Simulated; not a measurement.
**Relaxing GeF4**

Theory: DFT PBE, scalar-relativistic, plane waves, PAW. Cutoff 420 eV, Γ-centred k mesh, Gaussian smearing, no spin polarisation in the final step.

The start is a database structure of GeF4, space group I-43m (No. 217).

```
Ge F
1.0
    -2.74250    2.74250    2.74250
     2.74250   -2.74250    2.74250
     2.74250    2.74250   -2.74250
Ge F
1 4
Direct
  0.00000 0.00000 0.00000
  0.34960 0.34960 0.34960
  0.65040 0.00000 0.00000
  0.00000 0.00000 0.65040
  0.00000 0.65040 0.00000
```

Steps on the 4×4×4 mesh (5 atoms). 7 of 7 steps are shown, and the free energy counts from the last. Trial steps that were taken back and renewals of the plane-wave basis can be among the rows.

```csv
step,ΔF (meV/atom),V (Å³/atom),P (GPa),largest force component (eV/Å)
1,45.3,16.50,9.09,1.088
2,17.7,17.61,3.49,0.511
3,8.0,17.39,0.32,0.019
4,3.3,17.39,0.81,0.017
5,4.0,18.06,0.23,0.007
6,6.0,18.53,0.01,0.003
7,0.0,18.53,0.30,0.001
```

A final relaxation ran on a 6×6×6 mesh. The relaxed crystal, I-43m (No. 217):

Space group I-43m (No. 217). a = 5.831 Å, b = 5.831 Å, c = 5.831 Å, α = 90.00°, β = 90.00°, γ = 90.00°
| atom | site | symmetry | x | y | z |
| --- | --- | --- | --- | --- | --- |
| Ge | 2a | -43m | 0.0000 | 0.0000 | 0.0000 |
| F | 8c | .3m | 0.1697 | 0.1697 | 0.1697 |

```json
{
  "Volume per atom": "19.8 Å³",
  "Density": "2.5 g/cm³",
  "Energy over the elements": "-2.344 eV/atom",
  "Gap on the 6×6×6 mesh": "5.69 eV"
}
```

The zero of energy is the elements' standard structures at the same level (F₂ as a molecule); no fitted shifts are applied.

The final run used a 6×6×6 mesh on its 5-atom cell and 0.02 eV smearing. No dispersion correction is applied, so the spacing between layers, chains or molecules is poorly fixed, and with it the volume and density.

Symmetry constrained the relaxation, so the result can be a saddle point.

Cost: 4 runs of about 1.8 core-minutes in all, on Intel Xeon Platinum 8259CL (Skylake/Cascade Lake) (shared hosts).